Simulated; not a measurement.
## Cost of a DFT run on Ti₃O₅

```yaml
crystal:
  lattice:
    - [4.8903512795, -1.89359311, 0.0]
    - [4.8903512795, 1.89359311, 0.0]
    - [-0.3247276727, 0.0, 9.9557803806]
  atoms:
    - { symbol: Ti, position: [0.19707178, 0.19707178, 0.75631116] }
    - { symbol: Ti, position: [0.87168275, 0.87168275, 0.9486743] }
    - { symbol: Ti, position: [0.80292822, 0.80292822, 0.24368884] }
    - { symbol: Ti, position: [0.12831725, 0.12831725, 0.0513257] }
    - { symbol: Ti, position: [0.13527331, 0.13527331, 0.43546525] }
    - { symbol: Ti, position: [0.86472669, 0.86472669, 0.56453475] }
    - { symbol: O, position: [0.94812472, 0.94812472, 0.3866948] }
    - { symbol: O, position: [0.67736902, 0.67736902, 0.06067561] }
    - { symbol: O, position: [0.04598421, 0.04598421, 0.86784489] }
    - { symbol: O, position: [0.95401579, 0.95401579, 0.13215511] }
    - { symbol: O, position: [0.32263098, 0.32263098, 0.93932439] }
    - { symbol: O, position: [0.76576414, 0.76576414, 0.74883953] }
    - { symbol: O, position: [0.31193474, 0.31193474, 0.573637] }
    - { symbol: O, position: [0.23423586, 0.23423586, 0.25116047] }
    - { symbol: O, position: [0.05187528, 0.05187528, 0.6133052] }
    - { symbol: O, position: [0.68806526, 0.68806526, 0.426363] }
kpoints:
  mp_grid: { grid: [9, 9, 3] }
scf:
  occupations: { method: fermi_dirac, width: 0.05 }
hamiltonian:
  xc: pbe
  pseudopotentials: { kind: paw, frozen_core: stored }
output:
  forces: true
  stress: true
  populations: true
  efg: { quadrupole_moments_barn: { Ti: 0.247, O: -0.02558 } }
```

```sh
dft run input.yaml --threads 1 --pin off --max-ram 3072MiB --backend cpu --events-out ev --progress --plain --runs-dir out
```

It runs on 1 thread of Intel Xeon Platinum 8488C (Sapphire Rapids) (x86_64; 16 cores open to the job, memory cap 3.0 GiB, no GPU), a shared host with a load of 0.5 a core.

Problem. How much time and memory should be set aside?

Solution. About 67 s of wall time (68 s of CPU time) and 0.97 GiB. The run holds 132 valence electrons in 82 bands, about 3625 plane waves a k-point and 70 irreducible k-points, and took 9 SCF iterations. Times on a shared host vary by tens of per cent.
